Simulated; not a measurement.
**(Te,Se) mixing in the structure of HgTe**

These are results of DFT PBEsol, scalar-relativistic, plane waves, PAW, not measurements. Run with 420 eV cutoff, 6×6×6 k-mesh, Gaussian smearing of 0.10 eV, no spin polarisation.

Reference structure (relaxed):

```
CELL_PARAMETERS angstrom
-6.51128 3.25564 3.25564
-3.25564 6.51128 -3.25564
-6.51128 -3.25564 -3.25564
ATOMIC_POSITIONS crystal
Hg 0.50000 0.00000 0.50000
Hg 0.66667 0.66667 0.00000
Hg 0.00000 0.00000 0.00000
Hg 0.83333 0.33333 0.50000
Hg 0.33333 0.33333 0.00000
Hg 0.16667 0.66667 0.50000
Te 0.12500 0.00000 0.62500
Te 0.29167 0.66667 0.12500
Te 0.62500 0.00000 0.12500
Te 0.45833 0.33333 0.62500
Te 0.95833 0.33333 0.12500
Te 0.79167 0.66667 0.62500
```

Se takes some of the 6 Te sites (atoms counted from 1 in the order above); cell and atoms are relaxed within the symmetry of each ordered start. The mixing energy is per mixed site over the two end members in this structure and cell, which needn't be the stable phases, so a gain doesn't show that the mixture is stable. These are small ordered cells, not random alloys.

Spin–orbit coupling is left out, which can shift energies with elements as heavy as these.

Q: Give the relaxed cell with Se on sites 7 8 9 10 12.

A:
```
CELL_PARAMETERS angstrom
-6.19282 3.09803 3.09803
-3.09641 6.19664 -3.09861
-6.19396 -3.09918 -3.09918
ATOMIC_POSITIONS crystal
Hg 0.49827 0.00178 0.49940
Hg 0.65482 0.68163 0.99597
Hg 0.00311 0.98504 0.99597
Hg 0.83058 0.33333 0.51494
Hg 0.34676 0.33333 0.99415
Hg 0.16672 0.66488 0.49940
Se 0.12764 0.99506 0.62465
Se 0.29254 0.66488 0.12619
Se 0.62409 0.00179 0.12619
Se 0.45850 0.33333 0.62358
Te 0.95760 0.33333 0.12491
Se 0.78937 0.67160 0.62465
```
Mixing energy 9.1 meV/site, space group Cm (8).

Cost: 6 runs of about 110 core-minutes in all, on Oxide Virtual Turin-like Processor (Zen 5) (shared hosts).